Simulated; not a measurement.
**BaTiO$_{3}$ in the program, settings compared**

Input:

```yaml
crystal:
  lattice:
    - [-4.02922242, -2.86802185, 2.87636235]
    - [-4.02922242, 2.86802185, -2.87636235]
    - [0.0, 2.86802185, 2.87636235]
  atoms:
    - { symbol: Ba, position: [0.0, 0.0, 0.0] }
    - { symbol: Ba, position: [0.5, 0.5, 0.0] }
    - { symbol: Ti, position: [0.0062, 0.4938, 0.5124] }
    - { symbol: Ti, position: [0.5062, 0.9938, 0.5124] }
    - { symbol: O, position: [0.2437, 0.7563, 0.4874] }
    - { symbol: O, position: [0.7437, 0.2563, 0.4874] }
    - { symbol: O, position: [0.24592, 0.25408, 0.50524] }
    - { symbol: O, position: [0.74592, 0.75408, 0.50524] }
    - { symbol: O, position: [0.00262, 0.49738, 0.99184] }
    - { symbol: O, position: [0.50262, 0.99738, 0.99184] }
  symmetry: { tolerance: 0.0003 }
kpoints:
  mp_grid: { grid: [3, 3, 5], shift: [0, 0, 0] }
magnetization:
  spin_polarized: false
scf:
  occupations: { method: cold, width: 0.0241 }
hamiltonian:
  pseudopotentials: { kind: paw }
  xc: r2scan
basis:
  ecutwfc: 500
output:
  forces: true
  stress: true
  eigenvalues: true
  write_density: true
  write_potential: true
  elf: true
  volumetric_format: npy
```

Run with:

```bash
dft run input.yaml --threads 1 --pin off --max-ram 2560MiB --backend cpu --events-out ev --progress --plain --runs-dir out
```

Origin of the cell: a database entry, scaled a little.

Output of this run (shortened):

```
Pseudopotentials: kind: paw
Pseudopotential: Ba, paw, valence charge 10, recommended cutoff 500 eV (meta_gga), Ba.paw
Pseudopotential: Ti, paw, valence charge 12, recommended cutoff 500 eV (meta_gga), Ti.paw
Pseudopotential: O, paw, valence charge 6, recommended cutoff 500 eV (meta_gga), O.paw
Functional definition: r2SCAN
  exchange = r2scan_x(k0 = k0, k1 = k1, a1 = a1)
  correlation = r2scan_c
Crystal: 10 atoms, lattice volume = 132.956 Å³
Basis set: ecut = 500 eV, 3419 PW (Γ), exchange–correlation on 180×180×120 points (64 copies of the dense FFT grid, shifted against one another)
Bands: 50, of which v1, the nominal top of the filled ones, is band 40 counted from 1 (39 counted from 0)
Symmetry: 4 space group operations
[… 11 lines left out …]
Initial density: superposition of atomic densities (neutral atoms: chi_scale 0, normalization atom), corrected by the library's trained network
Functional: x = r2scan, c = r2scan; τ floored in thin density (d = 2e-4 eV/Å³)
SCF iter   1: F=—  HF=-20367.325847 eV  Δρ=2.18e-2  dr2=8.12e-1  dr2_τ=4.55e-1  defer=2
SCF iter   2: F=—  HF=-20367.507620 eV  S|Δr|=    0.00e0  Δρ=1.20e-2  dr2=1.27e-1  dr2_τ=4.65e-2  defer=37
SCF iter   3: F=—  HF=-20367.490634 eV  S|Δr|=    0.00e0  Δρ=3.66e-3  dr2=1.24e-2  dr2_τ=8.89e-4  defer=37
SCF iter   4: F=—  HF=-20367.488875 eV  S|Δr|=    0.00e0  Δρ=1.54e-3  dr2=2.33e-3  dr2_τ=3.58e-4  defer=37
SCF iter   5: F=—  HF=-20367.488557 eV  S|Δr|=    0.00e0  Δρ=3.26e-4  dr2=1.11e-4  dr2_τ=8.80e-6  defer=37
SCF iter   6: F=—  HF=-20367.488573 eV  S|Δr|=    0.00e0  Δρ=1.41e-4  dr2=2.46e-5  dr2_τ=2.90e-6  defer=37
SCF iter   7: F=—  HF=-20367.488565 eV  S|Δr|=    0.00e0  Δρ=4.89e-5  dr2=3.69e-6  dr2_τ=1.99e-7  defer=37
SCF iter   8: F=—  HF=-20367.488565 eV  S|Δr|=    0.00e0  Δρ=1.41e-5  dr2=2.98e-7  dr2_τ=2.10e-8  defer=37
SCF iter   9: F=-20367.488565 eV  HF=-20367.488565 eV  S|Δr|=    0.00e0  Δρ=2.75e-6  dr2=1.10e-8  dr2_τ=2.11e-10
SCF 1 converged in 9 iterations: F = -20367.488565 eV  dr2 = 1.10e-8
SCF converged after 9 iterations
Stability not checked: this state was not tested for a lower state beside it, because cold or Methfessel-Paxton smearing, or corrected tetrahedra, fill the levels in a way that the test cannot read (fill_not_monotonic; […]
Free energy (F): -20367.488565 eV
Harris-Foulkes:  -20367.488565 eV  (|F-HF|=8.57e-9)
Internal energy: -20367.488565 eV  (E = F + TS)
E sigma→0 (E₀):  -20367.488565 eV
Fermi energy:    10.594460 eV
--- Per-component energies (eV) ---
  E_band       = -389.098795
  E_kinetic    = 1939.275100
  E_local      = -4281.262456  (includes V_loc(G=0)·N_el)
  E_nonlocal   = 398.309366
  E_hartree    = 1663.314483
  E_xc         = -948.489497
  E_vxc        = -1205.644520  (∫ρ·V_xc dr)
  E_paw        = -13568.668637  (= ΣΔE_a)
  E_vpaw       = -640.050723  (= ΣTr[D̂ρ^β])
  E_aug_tail   = 0.006102  (compensation charges beyond the density's cutoff)
  E_vtau       = 73.639783  (kinetic-family band-sum trace: ∫τ·v_τ [+ j·A + Jᵃ·Aᵃ] dr)
  E_ewald      = -5569.415299
  E_core_change = -0.557728  (= ΣΔE_core)
  E_smearing   = -0.000000  (= −TS)
  Σ components = -20367.488565   (vs F -20367.488565, Δ=0.00e0)
--- Forces (eV/Å), atoms counted from 1 ---
[… 5 lines left out …]
  atom   6  O     -0.000000     0.004358     0.260755
  atom   7  O      0.000000     0.157180    -0.403429
  atom   8  O      0.000000     0.157180    -0.403429
  atom   9  O      0.000000    -0.151676    -0.401389
  atom  10  O      0.000000    -0.151676    -0.401389
  max |Σ_I F_I| component: 2.98e-4 eV/Å
--- Stress (GPa, compression-positive) ---
       -6.060169       0.000000       0.000000
        0.000000      -5.975001      -0.019492
        0.000000      -0.019492      -6.590181
  P = ⅓ Tr σ = -6.2085 GPa (-62.085 kbar)
```

The same input was run again with these changes:

1. `scf.algorithm` default → direct_min; `accuracy` default → low; `scf.eigensolver.kind` default → davidson; `basis.precision` default → f64
2. `kpoints.mp_grid.grid` [3, 3, 5] → [4, 4, 6]; `basis.ecutwfc` 500 → "700 eV"; `kpoints.mp_grid.shift` [0, 0, 0] → [0.5, 0.5, 0.5]
3. `basis.ecutwfc` 500 → "600 eV"; `scf.mixing.preconditioner` default → none
4. `accuracy` default → low

```tsv
run	end	SCF iterations	P (GPa)	max force component (eV/Å)	moment (μB)	ΔE(σ→0) (meV/atom)
base	converged	9	-6.21	0.403	–	0
1	converged	11	-6.21	0.403	–	0.00
2	converged	9	-6.21	0.397	–	-3.33
3	converged	10	-6.20	0.404	–	-1.80
4	converged	9	-6.21	0.403	–	0.00
```

Energies are compared only where functional, datasets, charge and starting cell are the same.

The base run took 46 s on 1 thread of Arm Neoverse V1, on a shared host, peak memory 0.62 GiB, from the program's own first density.
